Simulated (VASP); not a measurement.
# CdI2 (P-3m1) in VASP: further runs, part 2 of 2

VASP 6.6.1. Earlier steps stand in the parts before.

## Step 3: Band structure, PBE, spin-orbit coupling, no magnetisation

The input, INCAR:

```
SYSTEM = CdI2
ALGO     = Fast           ! electronic algorithm
EDIFF    = 1E-6           ! SCF threshold, eV
ENCUT    = 520            ! plane-wave cutoff, eV
GGA      = PE             ! functional
GGA_COMPAT= .FALSE.      
ISIF     = 2              ! what is computed and relaxed
ISMEAR   = 0              ! smearing method
KPAR     = 2            
LASPH    = .TRUE.         ! aspherical terms in the spheres
LCHARG   = .FALSE.        ! write CHGCAR
LORBIT   = 11             ! projections on sites
LREAL    = .FALSE.        ! projectors in reciprocal space
LSORBIT  = .TRUE.         ! spin-orbit coupling
LWAVE    = .FALSE.        ! write WAVECAR
MAGMOM   = 0 0 0 0 0 0 0 0 0 ! initial moments
NBANDS   = 39             ! bands
NELM     = 60             ! most SCF steps
PREC     = Accurate       ! precision mode
SIGMA    = 0.02           ! smearing width, eV
```

The input, KPOINTS:

```
k-points
0
G
  6 6 4
  0 0 0
```

The input, POSCAR:

```
CdI2
1.0
    4.2440000000      0.0000000000      0.0000000000
   -2.1220000000      3.6754118137      0.0000000000
    0.0000000000      0.0000000000      6.8590000000
I Cd
2 1
Direct
    0.6666666667      0.3333333333      0.7508000000
    0.3333333333      0.6666666667      0.2492000000
    0.0000000000      0.0000000000      0.0000000000
```

The input, KPOINTS_OPT:

```
path GMKGALHA,LM,KH
10
line-mode
reciprocal
 0.0000000000  0.0000000000  0.0000000000  G
 0.5000000000  0.0000000000  0.0000000000  M

 0.5000000000  0.0000000000  0.0000000000  M
 0.3333333333  0.3333333333  0.0000000000  K

 0.3333333333  0.3333333333  0.0000000000  K
 0.0000000000  0.0000000000  0.0000000000  G

 0.0000000000  0.0000000000  0.0000000000  G
 0.0000000000  0.0000000000  0.5000000000  A

 0.0000000000  0.0000000000  0.5000000000  A
 0.5000000000  0.0000000000  0.5000000000  L

 0.5000000000  0.0000000000  0.5000000000  L
 0.3333333333  0.3333333333  0.5000000000  H

 0.3333333333  0.3333333333  0.5000000000  H
 0.0000000000  0.0000000000  0.5000000000  A

 0.5000000000  0.0000000000  0.5000000000  L
 0.5000000000  0.0000000000  0.0000000000  M

 0.3333333333  0.3333333333  0.0000000000  K
 0.3333333333  0.3333333333  0.5000000000  H
```

Potentials or basis: VASP PAW PBE potentials, release 64 (I, Cd).

Run with:

```bash
$ cat potpaw_PBE.64/I/POTCAR potpaw_PBE.64/Cd/POTCAR > POTCAR
$ mpirun -np 2 vasp_ncl > vasp.out
```

Run time: 4 min. Hardware: 2 MPI ranks of Intel Xeon 6975P-C (Granite Rapids), shared host; peak memory 0.55 GiB.

The run converged. Its results:

```
Free energy                                           : -5.7867 eV
Pressure                                              : 2.1 GPa
Largest force                                         : 0.162 eV/Å
Valence electrons inside the program's atomic spheres : I 4.30; Cd 10.21
```

Forces on the atoms (eV/Å):
```
I    0.000  0.000 -0.162
I    0.000  0.000  0.162
Cd   0.000  0.000  0.000
```

Caveat: this functional lacks dispersion, which binds the layers, so the pressure and a relaxed spacing across them are unreliable.

## Step 4: Band structure, LDA, spin-orbit coupling, no magnetisation

Changes to INCAR since step 3:

```diff
@@ -4,3 +4,2 @@
 ENCUT    = 520            ! plane-wave cutoff, eV
-GGA      = PE             ! functional
 GGA_COMPAT= .FALSE.
```

KPOINTS is that of step 3.

POSCAR is that of step 3.

KPOINTS_OPT is that of step 3.

Potentials or basis: VASP PAW LDA potentials, release 64 (I, Cd).

Run with:

```bash
$ cat potpaw_LDA.64/I/POTCAR potpaw_LDA.64/Cd/POTCAR > POTCAR
$ mpirun -np 2 vasp_ncl > vasp.out
```

Wall time 4.5 min (2 MPI ranks of Intel Xeon 6975P-C (Granite Rapids), shared host); peak memory 0.51 GiB.

It converged, with:

```yaml
Free_energy: -7.4654 eV
Pressure: -1.6 GPa
Largest_force: 0.172 eV/Å
Valence_electrons_inside_the_program's_atomic_spheres: I 4.29; Cd 10.22
```

Forces on the atoms (eV/Å):
```
I    0.000  0.000  0.172
I    0.000  0.000 -0.172
Cd   0.000  0.000  0.000
```

## Step 5: Band structure, PBE+D4

The input, INCAR:

```
SYSTEM = CdI2
  PREC = Accurate
  ENCUT = 520
  EDIFF = 1E-6
  ISMEAR = -1
  SIGMA = 0.1
  LREAL = .FALSE.
  LASPH = .TRUE.
  NELM = 80
  ALGO = Normal
  ISIF = 2
  LWAVE = .FALSE.
  LCHARG = .FALSE.
  GGA = PE
  IVDW = 13
  NBANDS = 20
```

The input, CdI2.cif:

```cif
data_CdI2
_cell_length_a 4.24400000
_cell_length_b 4.24400000
_cell_length_c 6.85900000
_cell_angle_alpha 90.00000000
_cell_angle_beta 90.00000000
_cell_angle_gamma 120.00000000
_space_group_name_H-M_alt 'P-3m1'
_space_group_name_Hall '-P 3 2"'
_space_group_IT_number 164
loop_
_space_group_symop_operation_xyz
'x,y,z'
'-x,-y,-z'
'-y,x-y,z'
'y,-x+y,-z'
'-x+y,-x,z'
'x-y,x,-z'
'y,x,-z'
'-y,-x,z'
'x-y,-y,-z'
'-x+y,y,z'
'-x,-x+y,-z'
'x,x-y,z'
loop_
_atom_site_label
_atom_site_type_symbol
_atom_site_symmetry_multiplicity
_atom_site_Wyckoff_symbol
_atom_site_fract_x
_atom_site_fract_y
_atom_site_fract_z
_atom_site_occupancy
I1 I 2 d 0.6666666667 0.3333333333 0.7508000000 1
Cd1 Cd 1 a 0.0000000000 0.0000000000 0.0000000000 1
```

The input, KPOINTS:

```
Automatic mesh
0
G
  7 7 4
  0 0 0
```

The input, POSCAR:

```
I  Cd
 1.0000000000000000
     4.2439999999999998    0.0000000000000000    0.0000000000000000
    -2.1219999999999990    3.6754118136611575    0.0000000000000000
     0.0000000000000000    0.0000000000000000    6.8590000000000000
 I   Cd 
   2   1
Cartesian
  2.1220000002122004  1.2251372710978721  5.1497372000000006
 -0.0000000002121994  2.4502745425632857  1.7092627999999999
  0.0000000000000000  0.0000000000000000  0.0000000000000000
```

Changes to KPOINTS_OPT since step 4:

```diff
@@ -1,3 +1,3 @@
 path GMKGALHA,LM,KH
-10
+20
 line-mode
```

Potentials or basis: VASP PAW PBE potentials, release 64 (I, Cd).

Run with:

```bash
$ ase convert -i cif -o vasp CdI2.cif POSCAR
$ cat potpaw_PBE.64/I/POTCAR potpaw_PBE.64/Cd/POTCAR > POTCAR
$ mpirun -np 1 vasp_std > vasp.out
```

Run time: 3.1 min. Hardware: 1 thread of Intel Xeon Platinum 8488C (Sapphire Rapids), shared host; peak memory 0.27 GiB.

It converged, with:

* Free energy: -6.5542 eV
* Pressure: 0.4 GPa
* Largest force: 0.139 eV/Å
* Band gap on the k mesh: 2.41 eV, indirect (least direct gap 2.61 eV)
* Band gap along the path: 2.39 eV, indirect (least direct gap 2.61 eV)
* Dispersion energy per atom: -0.356 eV

Forces in eV/Å, atoms in the order of the input:
```
I    0.000  0.000 -0.139
I    0.000  0.000  0.139
Cd   0.000  0.000  0.000
```

Stress tensor (GPa, compression positive):
```
0.32 0.00 0.00
0.00 0.32 0.00
0.00 0.00 0.44
```

Levels at the corners of the path, in eV from the valence-band top:
```
point  band 9  band 10  band 11  band 12  band 13  band 14  band 15  band 16  band 17  band 18
    Γ   -0.29    -0.29    -0.15    -0.15    -0.12     2.49     4.47     6.34     6.34     8.39
    M   -2.75    -1.98    -1.52    -0.69    -0.12     2.68     5.02     5.95     6.52     7.62
    M   -2.75    -1.98    -1.52    -0.69    -0.12     2.68     5.02     5.95     6.52     7.62
    K   -2.17    -2.17    -1.93    -1.08    -1.08     2.71     7.05     7.05     7.43     7.89
    K   -2.17    -2.17    -1.93    -1.08    -1.08     2.71     7.05     7.05     7.43     7.89
    Γ   -0.29    -0.29    -0.15    -0.15    -0.12     2.49     4.47     6.34     6.34     8.39
    Γ   -0.29    -0.29    -0.15    -0.15    -0.12     2.49     4.47     6.34     6.34     8.39
    A   -1.58    -0.42    -0.42     0.00     0.00     3.62     4.52     6.13     6.13     7.81
    A   -1.58    -0.42    -0.42     0.00     0.00     3.62     4.52     6.13     6.13     7.81
    L   -3.18    -1.31    -1.20    -0.48    -0.44     2.40     4.96     5.84     6.62     7.30
    L   -3.18    -1.31    -1.20    -0.48    -0.44     2.40     4.96     5.84     6.62     7.30
    H   -2.65    -2.65    -2.28    -0.25    -0.25     3.48     5.55     5.55     7.10     7.87
    H   -2.65    -2.65    -2.28    -0.25    -0.25     3.48     5.55     5.55     7.10     7.87
    A   -1.58    -0.42    -0.42     0.00     0.00     3.62     4.52     6.13     6.13     7.81
    L   -3.18    -1.31    -1.20    -0.48    -0.44     2.40     4.96     5.84     6.62     7.30
    M   -2.75    -1.98    -1.52    -0.69    -0.12     2.68     5.02     5.95     6.52     7.62
    K   -2.17    -2.17    -1.93    -1.08    -1.08     2.71     7.05     7.05     7.43     7.89
    H   -2.65    -2.65    -2.28    -0.25    -0.25     3.48     5.55     5.55     7.10     7.87
```

Caveat: spin-orbit coupling is left out, which moves the levels of the heavy elements.

## Step 6: For comparison

An earlier run on the cell as given: functional PBE; potentials or basis VASP PAW PBE potentials, release 64 (I, Cd); cutoff 520 eV; k mesh 7 × 7 × 4; occupations fermi-dirac, width 0.05 eV; no spin polarisation.

- Pressure: 2.0 GPa
- Largest force: 0.144 eV/Å
- Band gap on the k mesh: 2.41 eV, indirect (least direct gap 2.61 eV)

## Step 7: Summary

| task | level | potentials or basis | spin | k mesh | smearing | grid for exact exchange (PRECFOCK) | exchange at q = 0 | ladder | mesh quality | gap on the mesh (eV) | pressure (GPa) | largest force (eV/Å) |
| --- | --- | --- | --- | --- | --- | --- | --- | --- | --- | --- | --- | --- |
| band structure | PBEsol0 | VASP PAW PBE potentials, release 64 (I, Cd) | off | 4 × 4 × 2 | fermi-dirac 0.05 eV | Normal | truncated | - | coarse | 4.00 | -0.5 | 0.16 |
| band structure | PBE | VASP PAW PBE potentials, release 64 (I, Cd) | SOC, no magnetisation | 6 × 6 × 4 | gaussian 0.02 eV | - | - | free | not flagged | - | 2.1 | 0.16 |
| band structure | LDA | VASP PAW LDA potentials, release 64 (I, Cd) | SOC, no magnetisation | 6 × 6 × 4 | gaussian 0.02 eV | - | - | free | not flagged | - | -1.6 | 0.17 |
| band structure | PBE+D4 | VASP PAW PBE potentials, release 64 (I, Cd) | off | 7 × 7 × 4 | fermi-dirac 0.1 eV | - | - | - | not flagged | 2.41 | 0.4 | 0.14 |
| single point | PBE | VASP PAW PBE potentials, release 64 (I, Cd) | off | 7 × 7 × 4 | fermi-dirac 0.05 eV | - | - | - | not flagged | 2.41 | 2.0 | 0.14 |

Alike in all rows: cell as given; cutoff (eV) 520.

Caveats: some runs use coarse meshes; spin-orbit coupling is left out, which moves the levels of the heavy elements (some runs); this functional lacks dispersion, which binds the layers, so the pressure and a relaxed spacing across them are unreliable (some runs); the PAW data sets were made with another functional, which shifts forces and pressure a little (some runs); an odd mesh through Γ misses points on the zone boundary, where band edges often lie (some runs).

Absolute energies hang on the potentials; compare differences alone.
